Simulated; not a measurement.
A 3-atom cell of Na2Te started from a crystallographic database (r2SCAN geometry), in the program:

```yaml
crystal:
  lattice:
    - [0.00000, 3.63908, 3.63908]
    - [3.63908, 0.00000, 3.63908]
    - [3.63908, 3.63908, 0.00000]
  atoms:
    - { symbol: Na, position: [0.25000, 0.25000, 0.25000] }
    - { symbol: Na, position: [0.75000, 0.75000, 0.75000] }
    - { symbol: Te, position: [0.00000, 0.00000, 0.00000] }
```

G0W0@r2SCAN with 528 empty bands, a screening cutoff of 180 eV and a 4×4×4 mesh (PAW, contour deformation) gives 3.815 eV over the mesh points, from an r2SCAN gap of 2.666 eV; it sums over 545 bands with 531 plane waves in the screening and a wave cutoff of 500 eV. G0W0 values are finite-basis, finite-mesh values. Calculated for a static, non-magnetic cell.

**Question.** Another run gave a Kohn-Sham gap of 2.666 eV and a G0W0 gap of 3.750 eV, summing over 235 bands with 229 plane waves in the screening and a wave cutoff of 500 eV. What was changed?

**Answer.** Empty bands 218, screening cutoff 100 eV. The counts of bands and plane waves show it.

**Question.** Estimate the gap with starting point PBE0.

**Answer.** 4.165 eV (+0.350 eV), from a Kohn-Sham gap of 3.528 eV.

Spin-orbit coupling is left out, which matters wherever the heavy atoms make up the band edges.

Timing: 3 timed runs behind this (inputs of 3 atoms) took 5.1 to 64 s of wall time each, on one NVIDIA H100 GPU, with 2 threads of AMD EPYC 7R13 (Zen 3). The hosts were shared, and the program was a development build.
